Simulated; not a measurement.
BiTe3:

```
Bi Te
1.0
     2.15840    1.24615    8.29153
    -2.15840    1.24615    8.29153
     0.00000   -2.49230    8.29153
Bi Te
1 3
Direct
  0.60743 0.60743 0.60743
  0.19482 0.19482 0.19482
  0.02272 0.02272 0.02272
  0.77652 0.77652 0.77652
```

The cell comes from a database or a generator and needn't be the stable form of this composition.

| Quantity | Value |
| --- | --- |
| Program | unnamed code |
| Task | relaxation of cell and atoms |
| Functional | PBEsol |
| Potentials or basis | built-in PAW |
| Cutoff | 420 eV (not typed: the program's choice for these potentials) |
| k mesh | 7 × 7 × 7 |
| Occupations | fermi-dirac, width 0.05 eV |
| Spin | no spin polarisation |

At the start: volume 33.45 Å³/atom.

Question: How do energy, volume and symmetry change on relaxing?

Answer: It ends after 7 steps and the volume is 31.52 Å³/atom (-5.8 %); space group R3m (No. 160, to 0.05 Å).

Step by step:
```csv
step,energy change (eV),largest force (eV/Å),volume (Å³)
1,0.0000,0.0813,133.81
2,-0.0377,0.2183,123.39
3,-0.0596,0.0280,126.95
4,-0.0605,0.0070,126.54
5,-0.0611,0.0072,126.08
6,-0.0611,0.0036,126.07
7,-0.0597,0.0036,126.07
```

Final structure:
```
Bi Te
1.0
     2.09642    1.21037    8.28051
    -2.09642    1.21037    8.28051
     0.00000   -2.42074    8.28051
Bi Te
1 3
Cartesian
  0.0000 0.0000 15.0873
  0.0000 0.0000 4.8357
  0.0000 0.0000 0.5759
  0.0000 0.0000 19.2847
```

Caveat: the plane-wave basis is chosen anew once the cell has moved, so the energies of steps on either side of that aren't comparable; the PAW data sets come from PBE, with cores solved anew for the run's functional, which leaves a small shift of forces and pressure.

Time and hardware: the PBEsol cell relaxation behind this (4 atoms in its input) took 82 s on 2 threads of Intel Xeon Platinum 8375C (Ice Lake), with a peak memory of 0.54 GiB. Command: `dft run input.yaml --threads 2 --pin off --max-ram 5632MiB --backend cpu --events-out ev --progress --plain --runs-dir out`. The host was shared with other jobs. The program was a development build.
